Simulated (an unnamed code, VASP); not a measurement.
**One calculation of MgTe, two programs**

Contents of INCAR:

```
  PREC = Accurate
  ENCUT = 520
  EDIFF = 1E-6
  ISMEAR = 0
  SIGMA = 0.05
  LREAL = F
  LASPH = T
  NELM = 100
  ALGO = Normal
  ISIF = 2
  LWAVE = F
  LCHARG = F
  GGA = PE
  NBANDS = 11
```

The input KPOINTS:

```
Automatic mesh
0
Gamma
  10 10 10
```

File POSCAR:

```
MgTe
1.0
    0.0000000000      3.1121572432      3.1121572432
    3.1121572432      0.0000000000      3.1121572432
    3.1121572432      3.1121572432      0.0000000000
Mg Te
1 1
Direct
    0.0000000000      0.0000000000      0.0000000000
    0.5000000000      0.5000000000      0.5000000000
```

Input for the unnamed code:

```yaml
crystal:
  lattice:
    - [0.0, 3.1121572432, 3.1121572432]
    - [3.1121572432, 0.0, 3.1121572432]
    - [3.1121572432, 3.1121572432, 0.0]
  atoms:
    - { symbol: Mg, position: [0.0, 0.0, 0.0] }
    - { symbol: Te, position: [0.5, 0.5, 0.5] }
basis:
  ecutwfc: 420
kpoints:
  mp_grid: { grid: [10, 10, 10] }
hamiltonian:
  xc: pbe
scf:
  occupations: { method: gaussian, width: 0.05 }
output:
  forces: true
  stress: true
  eigenvalues: true
  populations: true
```

Alike in both runs: task single point; functional PBE; k mesh 10 × 10 × 10; occupations gaussian, width 0.05 eV; no spin polarisation.

```csv
,VASP,unnamed code
version,VASP 6.6.1,unnamed code
potentials or method,"VASP PAW PBE potentials, release 64 (Mg, Te)","scalar-relativistic, plane waves, PAW"
plane-wave cutoff (eV),520,420
valence electrons in the cell,8,26
```

```csv
,VASP,unnamed code,unnamed code less VASP
gap on the k mesh at the Fermi level (eV),0.34,0.36,+0.023
least direct gap on the mesh (eV),1.40,1.41,+0.015
pressure (GPa),-4.4,-4.4,+0.05
```

The two sets of potentials don't hold the same shells in valence.

Caveats: spin-orbit coupling is left out, which moves the levels of the heavy elements. A k mesh can miss the band edges.

How long it took:

|  | unnamed code | VASP |
| --- | --- | --- |
| wall time | 3.1 s | not given |
| run on | 1 thread | 1 core |
| processor | not recorded | Intel Xeon Platinum 8488C (Sapphire Rapids) |
| launch command | `dft run input.yaml --threads 1 --pin off --max-ram 1331MiB --backend cpu --events-out ev --progress --plain --runs-dir out` | `mpirun -np 1 vasp_std > vasp.out` |

Each run was timed once on a host shared with other jobs, which can slow it. A run may also have computed things that aren't shown. The unnamed code was a development build.
